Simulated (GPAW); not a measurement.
Crystal: Si.

```
Si
1.0
     2.62054    0.00000    0.00000
    -1.31027    2.26946    0.00000
     0.00000    0.00000    2.46635
Si
1
Direct
  0.00000 0.00000 0.00000
```

This isn't the form of Si at room conditions, which is diamond.

* Program: GPAW 26.7.0
* Task: relaxation of cell and atoms
* Functional: BLYP
* Potentials or basis: PAW data sets generated in the run's folder for this functional
* Cutoff: 600 eV
* Basis: pw
* k mesh: 12 × 12 × 11
* Occupations: fermi-dirac, width 0.05 eV
* Spin: no spin polarisation

At the start: pressure 10.7 GPa; volume 14.67 Å³/atom.

Problem. How do energy, volume and symmetry change on relaxing?

Solution. Over 22 steps the energy falls by 49.8 meV/atom and the volume is 16.35 Å³/atom (+11.4 %); space group P6/mmm (No. 191, to 0.05 Å).

The path:
```
step  energy change (eV)  largest force (eV/Å)  pressure (GPa)  volume (Å³)
   1              0.0000                0.0000           10.68        14.67
   2             -0.0247                0.0000            7.18        15.10
   3             -0.0468                0.0000            2.27        15.87
   4             -0.0471                0.0000           -1.74        16.79
   5             -0.0473                0.0000           -1.65        16.77
   6             -0.0478                0.0000           -1.49        16.73
   7             -0.0484                0.0000           -1.26        16.66
   8             -0.0490                0.0000           -0.96        16.58
   9             -0.0495                0.0000           -0.59        16.49
  10             -0.0497                0.0000           -0.18        16.39
  11             -0.0497                0.0000            0.27        16.29
  12             -0.0497                0.0000            0.26        16.29
  13             -0.0497                0.0000            0.26        16.29
  14             -0.0497                0.0000            0.25        16.30
  15             -0.0497                0.0000            0.23        16.30
  16             -0.0497                0.0000            0.21        16.30
  17             -0.0498                0.0000            0.19        16.31
  18             -0.0498                0.0000            0.17        16.31
  19             -0.0498                0.0000            0.14        16.32
  20             -0.0498                0.0000            0.10        16.33
  21             -0.0498                0.0000            0.06        16.34
  22             -0.0498                0.0000            0.02        16.35
```

Final structure:
```
CELL_PARAMETERS angstrom
2.71498 0.00000 0.00000
-1.35749 2.35124 0.00000
0.00000 0.00000 2.56055
ATOMIC_POSITIONS crystal
Si 0.00000 0.00000 0.00000
```

Caveat: the real-space grid changes only in steps as the cell moves.

Run time: the BLYP cell relaxation behind this took 87 s of wall time on one thread of Arm Neoverse V2. The host was shared, so the time is rough.
